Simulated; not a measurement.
**TiCo₂ under pressure**

Method: DFT PBE, scalar-relativistic, plane waves, PAW. Settings: 420 eV cutoff, 10×10×10 k-mesh, Gaussian smearing of 0.10 eV, collinear spin.

Starting point, cell and atoms relaxed:

```
Ti Co
1.0
     0.00000    3.32867    3.32867
     3.32867    0.00000    3.32867
     3.32867    3.32867    0.00000
Ti Co
2 4
Direct
  0.50000 0.50000 0.50000
  0.75000 0.75000 0.75000
  0.12500 0.12500 0.12500
  0.62500 0.12500 0.12500
  0.12500 0.12500 0.62500
  0.12500 0.62500 0.12500
```

Cell and atoms are relaxed at each pressure within the symmetry of the start, at zero temperature, so transitions that lower the symmetry aren't seen. The k-mesh given is that at zero pressure and may differ at others. a, b and c are the lengths of the cell vectors above.

Starting moments were lost in some runs.

| P (GPa) | V (Å³/atom) | V/V0 | a (Å) | b (Å) | c (Å) |
| --- | --- | --- | --- | --- | --- |
| -2 | 12.44 | 1.012 | 4.726 | 4.726 | 4.726 |
| 0 | 12.29 | 1.000 | 4.707 | 4.707 | 4.707 |
| 2 | 12.08 | 0.983 | 4.680 | 4.680 | 4.680 |
| 5 | 11.91 | 0.969 | 4.658 | 4.658 | 4.658 |
| 10 | 11.67 | 0.949 | 4.626 | 4.626 | 4.626 |
| 20 | 11.25 | 0.915 | 4.570 | 4.570 | 4.570 |
| 40 | 10.59 | 0.861 | 4.479 | 4.479 | 4.479 |

(1) What bulk modulus and pressure derivative fit these points?

## Answers

(1) A third-order Birch–Murnaghan fit gives B0 = 157 GPa and B0' = 7.5.

Time and hardware: 7 of the runs behind this (inputs of 6 atoms) took 2.1 to 4.4 min of wall time each (median 2.5 min), on one thread of Arm Neoverse V2 or Intel Xeon Platinum 8175M (Skylake/Cascade Lake). For example: PBE cell relaxation, 2.7 min. The hosts were shared, so the times are rough. The program was a development build.
